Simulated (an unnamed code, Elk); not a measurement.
Core levels of La

```xyz
2
Lattice="3.7500 0.0000 0.0000 -1.8750 3.2476 0.0000 0.0000 0.0000 6.0700" Properties=species:S:1:pos:R:3 pbc="T T T"
La    0.0000    2.1651    1.5175
La    1.8750    1.0825    4.5525
```

Atom numbers follow the list: La1, La2.

The cell is COD entry 9008503, as deposited and not checked against the literature; nothing was relaxed. It differs from other determinations.

All numbers below come from DFT, PBE, all-electron APW+lo, Dirac cores, scalar-relativistic bands in Elk 11.2.3 with local patches.

The runs use a Γ-centred 9×9×5 k mesh, Fermi–Dirac smearing of 0.0272 eV, R·Kmax = 8 on the mean sphere radius, lmax = 10, no spin polarisation; local orbitals for empty d or f shells were added to the species files; the unnamed code's LAPW agrees with Elk's plain run of this crystal in finding no gap (where the two part, Elk's levels and gaps are left out).

Levels are Kohn–Sham eigenvalues in eV below the Fermi level. Cores are solved by the Dirac equation on point nuclei, without Breit or QED terms; the bands are scalar-relativistic. These are initial-state values: measured binding energies are usually larger (except deep s levels of the heaviest atoms), while splittings and shifts carry over better.

List the core levels of La1.

1s 38713.6, 2s 6154.8, 2p1/2 5804.0, 2p3/2 5390.9, 3s 1311.26, 3p1/2 1163.42, 3p3/2 1082.90, 3d3/2 824.08, 3d5/2 806.86, 4s 259.59, 4p1/2 205.20, 4p3/2 188.08, 4d3/2 98.97, 4d5/2 96.00.

What are the spin–orbit splittings of the core shells of La1?

2p 413.1 eV, 3p 80.5 eV, 3d 17.2 eV, 4p 17.1 eV, 4d 3.0 eV.

Shifts from these values (positive: deeper below the Fermi level) under changes of the run:

```csv
change,La1 1s (eV),La1 4d5/2 (eV)
volume scaled by 0.95,-0.14,-0.15
functional PBEsol,-17.95,-0.12
```

Wall-clock times with 2 atoms in the input: unnamed code, 48 s on one thread of Arm Neoverse V1. The hosts were shared, and the unnamed code was a development build.
